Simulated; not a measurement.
The system is In2Ni3S2.

```
In Ni S
1.0
     2.68884    1.55240    4.49403
    -2.68884    1.55240    4.49403
     0.00000   -3.10481    4.49403
In Ni S
2 3 2
Cartesian
  0.0000 0.0000 0.0000
  0.0000 0.0000 6.7411
  0.0000 -1.5524 2.2470
  -1.3444 0.7762 2.2470
  1.3444 0.7762 2.2470
  0.0000 0.0000 3.7335
  0.0000 0.0000 9.7487
```

The cell is a database's computed one.

| Property | Result |
| --- | --- |
| Program | unnamed code |
| Task | single point |
| Functional | PBEsol |
| Potentials or basis | built-in PAW |
| Cutoff | 420 eV (not typed: the program's choice for these potentials) |
| k mesh | 6 × 6 × 6 |
| Occupations | fermi-dirac, width 0.05 eV |
| Spin | collinear spin, ferromagnetic start |
| Starting moments | [0.0, 0.0, 1.0, 1.0, 1.0, 0.0, 0.0] μB |

On this cell: pressure -2.4 GPa; largest force 0.019 eV/Å; net moment 0.00 μB per cell; band gap on the k mesh none (metal or under the smearing width).

The same run follows on a disturbed copy (atoms moved at random, drawn with an rms of 0.05 Å):

```
In Ni S
1.0
     2.68884    1.55240    4.49403
    -2.68884    1.55240    4.49403
     0.00000   -3.10481    4.49403
In Ni S
2 3 2
Direct
  0.00061 0.00362 0.99731
  0.50277 0.50807 0.49161
  0.00377 0.00190 0.50502
  0.00017 0.50572 0.99403
  0.49130 0.00594 0.99256
  0.28206 0.27362 0.28218
  0.72963 0.73132 0.72058
```

Q: What does the disturbed cell give?

A: The energy (extrapolated to zero smearing) moves by +7.4 meV/atom; pressure -1.7 GPa; largest force 0.767 eV/Å; net moment 0.00 μB per cell; band gap on the k mesh none (metal or under the smearing width).

Forces on the atoms (eV/Å):
```
In  -0.029 -0.050  0.013
In   0.082 -0.112  0.019
Ni  -0.114  0.204 -0.001
Ni   0.431 -0.304  0.475
Ni  -0.109 -0.097  0.496
S   -0.233  0.376 -0.236
S   -0.028 -0.016 -0.766
```

Stress tensor (GPa, compression positive):
```
-2.21  0.16 -0.30
 0.16 -1.63  0.59
-0.30  0.59 -1.21
```

Caveats: the PAW data sets come from PBE, with cores solved anew for the run's functional, which leaves a small shift of forces and pressure; the starting moments weren't kept.

Timing: of two timed runs behind this (PBEsol single point; inputs of 7 atoms), the shorter took 10 s of wall time and the longer 72 s, on 4 threads of Arm Neoverse V2. Launch command: `dft run input.yaml --threads 4 --pin off --max-ram 11264MiB --backend cpu --events-out ev --progress --plain --runs-dir out`. The hosts were shared, so the times are rough. The program was a development build.
